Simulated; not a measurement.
Rough cost of magnetic runs on NaFeO2 (R-3m), 2 threads of AMD EPYC 9R45 96-Core Processor (Zen 5), on a shared host.

```
CELL_PARAMETERS angstrom
1.50937 0.87143 5.31136
-1.50937 0.87143 5.31136
0.00000 -1.74287 5.31136
ATOMIC_POSITIONS crystal
Na 0.00000 0.00000 0.00000
Fe 0.50000 0.50000 0.50000
O 0.77800 0.77800 0.77800
O 0.22200 0.22200 0.22200
```

```json
{"run": "LAPW: U = 3 eV on Fe d", "functional, mesh": "PBE, 10×10×10", "k points solved": "116", "bands": "27", "iterations": "16", "wall time (s)": "33", "peak memory (GiB)": "1.3"}
{"run": "LAPW: U = 5 eV on Fe d", "functional, mesh": "PBE, 10×10×10", "k points solved": "116", "bands": "27", "iterations": "16", "wall time (s)": "34", "peak memory (GiB)": "1.3"}
{"run": "PAW: U = 1 eV on Fe d", "functional, mesh": "PBE, 10×10×10", "k points solved": "116", "bands": "24", "iterations": "48", "wall time (s)": "79", "peak memory (GiB)": "1.9"}
{"run": "PAW: U = 3 eV on Fe d, orbitals not orthogonalised", "functional, mesh": "PBE, 10×10×10", "k points solved": "282", "bands": "24", "iterations": "84", "wall time (s)": "270", "peak memory (GiB)": "3"}
{"run": "LAPW: U = 3 eV on Fe d, orbitals not orthogonalised", "functional, mesh": "PBE, 10×10×10", "k points solved": "116", "bands": "27", "iterations": "37", "wall time (s)": "300", "peak memory (GiB)": "4.2"}
{"run": "PAW: U = 3 eV on Fe d", "functional, mesh": "PBE, 10×10×10", "k points solved": "116", "bands": "24", "iterations": "21", "wall time (s)": "5.4", "peak memory (GiB)": "0.61"}
{"run": "LAPW: no U", "functional, mesh": "PBE, 10×10×10", "k points solved": "116", "bands": "27", "iterations": "20", "wall time (s)": "34", "peak memory (GiB)": "1.2"}
{"run": "PAW: no U", "functional, mesh": "PBE, 10×10×10", "k points solved": "116", "bands": "24", "iterations": "13", "wall time (s)": "4.5", "peak memory (GiB)": "0.54"}
{"run": "PAW: U = 5 eV on Fe d", "functional, mesh": "PBE, 10×10×10", "k points solved": "116", "bands": "24", "iterations": "16", "wall time (s)": "4.6", "peak memory (GiB)": "0.62"}
```

Task: Roughly how much dearer is an iteration by LAPW than by PAW among the runs with the first row's mesh and spin treatment (collinear)?

Result: About 6 times (medians of wall time over iterations; times from a shared host are rough).

Runs with the default search for lower states can spend part of their time in further cycles.
